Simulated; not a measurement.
# AlGaN$_{2}$: energy along a strain

AlGaN$_{2}$, P3m1, a = 3.145 Å, c = 5.097 Å (as given, not relaxed at this level: -0.4 GPa, forces to 0.08 eV/Å). The structure is a Materials Project entry; whether it is the stable form wasn't checked. The program: r2SCAN, PAW, 500 eV, Γ-centred 12×12×6 mesh on 4 atoms, Gaussian smearing 0.05 eV; no spin polarisation. Cell vectors (Å): 3.145 0.000 0.000; -1.573 2.724 0.000; 0.000 0.000 5.097. The cell is strained by x per cent times the pattern (0 0 1 0 0 0) in the order xx yy zz yz xz xy (engineering shears), with fractional coordinates held. y is the free energy over the start, V0 = 10.917 Å³/atom.

```tsv
x (%)	y (meV/atom)
-6.00	?
-4.50	35.66
-3.00	14.94
-1.50	3.41
0.00	0.00
1.50	3.79
3.00	13.94
4.50	29.70
5.25	39.47
6.00	50.39
```

Task: Fit y = c1 x + c2 x² + c3 x³ to the other rows, get the stiffness along the pattern, and predict the missing energy.

Result: Least squares on the rows shown. y = 0.18993 x + 1.6138 x² − 0.041285 x³. The clamped-ion stiffness p·C·p = 2 × 16.14 eV × 160.2 / 10.917 Å³ = 474 GPa, which is C33 in these axes (second derivative at the start, which stands under stress). At x = -6.00 the fit asked for gives 65.87 meV/atom. The run gave 66.71 meV/atom, so the fit is 0.84 meV/atom too low, 1.3 % of the span of the series, against an rms of 0.07 meV/atom on the fitted rows. The row lies outside the fitted range. With a term in x⁴ added, a fit to the same known rows predicts 66.66 meV/atom, so most of the miss is curvature that the known rows already hold.

Cost: 10 runs of about 2.7 core-minutes in all, on Arm Neoverse V2 (shared hosts).